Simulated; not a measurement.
Trial inputs on GaP

The reference input for the program (plane-wave DFT with PAW):

```yaml
crystal:
  lattice:
    - [0.0, 2.7258124945, 2.7258124945]
    - [2.7258124945, 0.0, 2.7258124945]
    - [2.7258124945, 2.7258124945, 0.0]
  atoms:
    - { symbol: Ga, position: [0.0, 0.0, 0.0] }
    - { symbol: P, position: [0.25, 0.25, 0.25] }
basis:
  ecutwfc: 420
kpoints:
  mp_grid: { grid: [4, 4, 4] }
hamiltonian:
  xc: pbe
scf:
  occupations: { method: gaussian, width: 0.1 }
output:
  forces: true
  stress: true
  eigenvalues: true
```

Command:

```bash
dft run input.yaml --threads 1 --pin off --max-ram 1331MiB --backend cpu --events-out ev --progress --plain --runs-dir out
```

The run converges in 6 SCF iterations on 8 irreducible k-points: pressure 2.87 GPa, gap on the sampled k-points 1.63 eV.

Settings here are deliberately varied, not converged. Each trial's input is given as a difference from the reference's; energies are extrapolated to zero smearing where there is one, and pressure is positive in compression.

Trial 1:

```diff
 crystal:
   atoms:
-    - { symbol: Ga, position: [0.0, 0.0, 0.0] }
-    - { symbol: P, position: [0.25, 0.25, 0.25] }
+    - { symbol: Ga, position: [0.96, 0.282, 0.369] }
+    - { symbol: P, position: [1.21, 0.532, 0.619] }
 scf:
+  mixing: { algorithm: diis }
+  initial_density: { chi_scale: 0, normalization: atom }
+  max_iter: 65
```

The program refuses the input:

```text
Error: YAML parse error: error: line 17 column 24: unknown variant `diis`, expected one of auto, anderson, broyden, msr1
```

Next try, with these keys changed back:

```diff
 scf:
-  mixing: { algorithm: diis }
-  initial_density: { chi_scale: 0, normalization: atom }
```

The run converges in 6 SCF iterations on 8 irreducible k-points: the reference's energy to 0.01 meV per atom, pressure 2.87 GPa, gap on the sampled k-points 1.63 eV.

Trial 2:

```diff
 kpoints:
-  mp_grid: { grid: [4, 4, 4] }
+  mp_grid: { kspacing: 0.4 }
 scf:
-  occupations: { method: gaussian, width: 0.1 }
+  occupations: { method: tetrahedron }
+  max_iter: 1
```

It warns that forces and stress under tetrahedra may miss the energy's slope. The run stops unconverged after 1 SCF iterations:

```text
Error: did not converge after 1 iterations: dr2 = 1.84e-4 (threshold 1.00e-7), under the density mixer `msr1`, which `scf.mixing.algorithm: auto` chose by the deck's other keys (type `scf.mixing.algorithm: msr1` to keep it); raise `scf.max_iter`, which need not help a stalled SCF …
```

Next try, with these keys changed back:

```diff
 scf:
-  max_iter: 1
+  max_iter: 64
```

The run converges in 6 SCF iterations on 10 irreducible k-points: energy 48.2 meV per atom below the reference, pressure 2.56 GPa, gap on the sampled k-points 1.60 eV. It warns that the printed bands weren't solved further after the SCF; that forces and stress under tetrahedra may miss the energy's slope.

Cost: 4 of the runs behind this (inputs of 2 atoms; 1 unconverged or failed) lasted 1.9 to 3.3 s of wall time each, on one thread (processor not recorded). The program was a development build.
